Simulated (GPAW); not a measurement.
The system is TiNi.

```
CELL_PARAMETERS angstrom
2.90616 0.00000 0.00000
0.00000 2.90616 0.00000
0.00000 0.00000 2.90616
ATOMIC_POSITIONS crystal
Ni 0.00000 0.00000 0.00000
Ti 0.50000 0.50000 0.50000
```

The cell comes from a database or a generator and needn't be the stable form of this composition.

The cell isn't the ideal one: volume scaled by 0.92.

```yaml
Program: GPAW 26.7.0
Task: relaxation of cell and atoms
Functional: PBE
Dispersion: D4
Potentials_or_basis: SG15 ONCV 1.2
Cutoff: 1100 eV
Basis: pw
k_mesh: 6 × 6 × 6
Occupations: fermi-dirac, width 0.05 eV
Spin: collinear spin, ferrimagnetic start
Starting_moments: "[1.0, -0.5] μB"
```

At the start: pressure 17.7 GPa; volume 12.27 Å³/atom.

Question: Where does the relaxation end?

Answer: Over 4 steps the energy falls by 59.6 meV/atom and the volume is 13.43 Å³/atom (+9.5 %); space group Pm-3m (No. 221, to 0.05 Å); moment 0.68 μB per cell.

The path:
```tsv
step	energy change (eV)	largest force (eV/Å)	pressure (GPa)	volume (Å³)
1	0.0000	0.0000	17.68	24.54
2	-0.0652	0.0000	11.27	25.27
3	-0.1186	0.0000	1.04	26.71
4	-0.1192	0.0000	0.07	26.87
```

Final structure:
```xyz
2
Lattice="2.9950 0.0000 0.0000 0.0000 2.9950 0.0000 0.0000 0.0000 2.9950" Properties=species:S:1:pos:R:3 pbc="T T T"
Ni    0.0000    0.0000    0.0000
Ti    1.4975    1.4975    1.4975
```

Caveat: the k mesh is coarse (spacing up to 0.36 Å⁻¹), so the values aren't converged; each step starts from the last one's moments, so a moment once lost doesn't come back; the real-space grid changes only in steps as the cell moves; pairwise dispersion overbinds metals, which lowers pressure and volume.

Cost: the PBE+D4 cell relaxation behind this (2 atoms in its input) took 4.4 min (wall time) on one thread of Arm Neoverse V1. The host was shared, so the time is rough.
